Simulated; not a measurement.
**GeI$_{2}$ (P-3m1), axial (c/a) deformation path**

Method: DFT r2SCAN, scalar-relativistic, plane waves, PAW. Cutoff 500 eV, Γ-centred 9×9×6 k-points, Gaussian smearing of 0.05 eV. No spin polarisation. Energies are free energies at this smearing, counted from the undisturbed cell; pressure is positive in compression.

Zero of the scan (as given, not relaxed at this level; it stands at 3.5 GPa, and it needn't be the usual structure):

```
Ge I
1.0
     4.13000    0.00000    0.00000
    -2.06500    3.57668    0.00000
     0.00000    0.00000    6.79000
Ge I
1 2
Direct
  0.00000 0.00000 0.00000
  0.33333 0.66667 0.25000
  0.66667 0.33333 0.75000
```

The cell holds layers and no dispersion correction was added, so their binding is poorly described.

At fixed volume and fractional coordinates, lengths along (0.000, 0.000, 1.000) are scaled against those across it; ρ is that ratio over its starting value.

| ρ | ΔE (meV/atom) |
| --- | --- |
| 0.850 | 41.5 |
| 0.920 | 11.2 |
| 0.960 | 2.5 |
| 1.000 | 0.0 |
| 1.050 | 5.5 |
| 1.100 | 20.4 |
| 1.200 | 76.7 |

(1) Predict the pressure (GPa) at each point.

## Answers

(1)
```csv
ρ,pressure (GPa)
0.850,3.4
0.920,3.4
0.960,3.4
1.000,3.5
1.050,3.6
1.100,3.7
1.200,3.9
```

Run times: 7 of the runs behind this (r2SCAN single point; inputs of 3 atoms) needed 5.8 to 6.3 s of wall time each (median 6.1 s), on one thread (processor not recorded). The program was a development build.
